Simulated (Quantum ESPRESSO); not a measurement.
## ZrTiN2 under changes of volume

One of the cells (11.124 Å³/atom); the others are scaled copies at fixed shape and fractional positions:

```xyz
4
Lattice="3.1587 0.0000 0.0000 0.0000 3.1587 0.0000 0.0000 0.0000 4.4597" Properties=species:S:1:pos:R:3 pbc="T T T"
Zr    0.0000    0.0000    0.0000
Ti    1.5794    1.5794    2.2298
N     1.5794    1.5794    0.0000
N     0.0000    0.0000    2.2298
```

The cell comes from a database or a generator and needn't be the stable form of this composition.

```yaml
Program: Quantum ESPRESSO 7.5
Functional: PBE
Potentials_or_basis: SSSP 1.3 efficiency PBE
Cutoff: 816 eV
Density_cutoff: 6531 eV
k_mesh: 8 × 8 × 6
Occupations: fermi-dirac, width 0.05 eV
Spin: no spin polarisation
```

```tsv
volume (Å³/atom)	energy over the lowest point (meV/atom)	pressure (GPa)
10.457	22.40	14.1
10.679	7.02	7.7
10.902	0.00	2.0
11.124	?	?
11.347	7.73	-7.7
11.569	21.05	-11.8
11.792	39.82	-15.5
```

Question: What does the run at 11.124 Å³/atom give?

Answer: Energy over the lowest point 0.50 meV/atom; pressure -3.1 GPa.

Worked out: A Birch-Murnaghan fit of order 3 (a polynomial in V^(-2/3)) to the other rows has its minimum at 11.00 Å³/atom with B0 = V·E''(V) = 255 GPa and B' = 4.3 at fixed shape and positions, which overstates the stiffness. It gives 0.48 meV/atom at 11.124 Å³/atom, against the run's 0.50, and -dE/dV = -2.9 GPa, against -3.1.

Energies are extrapolated to zero smearing.

Run times: 7 timed runs behind this (PBE single point; inputs of 4 atoms) needed 57 to 62 s of wall time each (median 61 s), on one thread of Arm Neoverse V2. Launch command: `OMP_NUM_THREADS=1 pw.x -in pw.in > pw.out`. The hosts were shared, so the times are rough.
